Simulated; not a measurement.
Density of states of TiPd (Pmma, a = 4.595 Å, b = 2.796 Å, c = 4.901 Å, α = 90.00°, β = 90.00°, γ = 90.00°), in states per eV and primitive cell, averaged over bins of 0.3 eV. Level of theory: DFT PBE, scalar-relativistic, plane waves, PAW.

Plane waves to 420 eV, a k mesh through Γ of 10×16×10 on the computed 4-atom cell and Gaussian smearing (0.10 eV); no spin polarisation.

The cell is relaxed at this level. The states (both spins) are summed by tetrahedra on a 15×24×15 mesh at the self-consistent density. Energies are bin centres; the table starts no lower than −8 eV and ends at 6 eV, or lower where the solved bands end.

It is a metal at this level.

```
E − E_F (eV) total Ti 3d Pd 4d Ti 4s Ti 3s
       -7.10   0.08   0.00   0.00   0.07   0.00
       -6.80   0.21   0.00   0.00   0.18   0.01
       -6.50   0.31   0.00   0.01   0.26   0.01
       -6.20   0.41   0.01   0.02   0.33   0.01
       -5.90   0.54   0.01   0.05   0.42   0.01
       -5.60   0.67   0.03   0.10   0.47   0.01
       -5.30   1.68   0.14   0.80   0.60   0.02
       -5.00   5.55   0.61   3.88   0.81   0.03
       -4.70   7.77   0.91   6.01   0.63   0.03
       -4.40   8.30   1.02   6.72   0.35   0.02
       -4.10   8.74   0.92   7.36   0.28   0.01
       -3.80   7.27   0.68   6.22   0.23   0.01
       -3.50   6.18   0.58   5.31   0.14   0.00
       -3.20   6.86   0.73   5.83   0.16   0.00
       -2.90   7.27   0.62   6.28   0.22   0.00
       -2.60   6.17   0.65   4.96   0.37   0.00
       -2.30   5.08   0.60   3.93   0.39   0.00
       -2.00   2.12   0.58   0.99   0.33   0.00
       -1.70   1.79   0.76   0.52   0.23   0.00
       -1.40   1.68   0.77   0.38   0.18   0.00
       -1.10   2.16   1.22   0.36   0.24   0.00
       -0.80   3.06   1.94   0.40   0.28   0.01
       -0.50   3.86   2.83   0.45   0.18   0.01
       -0.20   4.86   3.70   0.56   0.14   0.01
        0.10   4.92   3.79   0.54   0.12   0.00
        0.40   5.49   4.41   0.68   0.10   0.00
        0.70   4.99   3.96   0.66   0.07   0.00
        1.00   5.49   4.40   0.62   0.07   0.00
```

The columns after the total are the main Löwdin projections on the occupied valence shells of the potentials; 2 others are left out. The rest of the total lies in those, in shells that are empty in the free atom, which aren't projected, and between the atoms.

Whether TiPd exists in this form wasn't checked.

Timing: 3 timed runs behind this took 4.8 s to 1.7 min of wall time each, on 1 to 4 threads (processor not recorded). For example: PBE single point, 1.7 min on one thread. The program was a development build.
